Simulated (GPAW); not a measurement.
The system is TlI.

```xyz
2
Lattice="4.1980 0.0000 0.0000 0.0000 4.1980 0.0000 0.0000 0.0000 4.1980" Properties=species:S:1:pos:R:3 pbc="T T T"
Tl    0.0000    0.0000    0.0000
I     2.0990    2.0990    2.0990
```

```yaml
Program: GPAW 26.7.0
Task: single point
Functional: PBE
Potentials_or_basis: GPAW PAW data sets (gpaw-data 1.2.1)
Cutoff: 600 eV
Basis: pw
k_mesh: 6 × 6 × 6
Occupations: fermi-dirac, width 0.05 eV
Spin: no spin polarisation
```

On this cell: pressure 1.2 GPa; largest force zero by symmetry; band gap on the k mesh 1.58 eV, indirect (least direct gap 1.93 eV).

The same run follows on a disturbed copy (atoms moved at random, drawn with an rms of 0.05 Å):

```
CELL_PARAMETERS angstrom
4.19800 0.00000 0.00000
0.00000 4.19800 0.00000
0.00000 0.00000 4.19800
ATOMIC_POSITIONS crystal
Tl 0.99900 0.99330 0.00599
I 0.49893 0.50474 0.49473
```

Q: What does the disturbed cell give?

A: The energy moves by +0.3 meV/atom; pressure 1.2 GPa; largest force 0.018 eV/Å; band gap on the k mesh 1.58 eV, indirect (least direct gap 1.94 eV).

Forces in eV/Å, atoms in the order of the input:
```
Tl   0.000  0.013 -0.012
I    0.000 -0.013  0.012
```

Caveats: spin-orbit coupling is left out, which as a rule narrows the gap of such compounds by several tenths of an eV.

A k mesh can miss the band edges.

Time and hardware: of two timed runs behind this (PBE single point; inputs of 2 atoms), the shorter took 7.9 s of wall time and the longer 58 s, on one thread of Arm Neoverse V2 or Intel Xeon 6975P-C (Granite Rapids). The hosts were shared, so the times are rough.
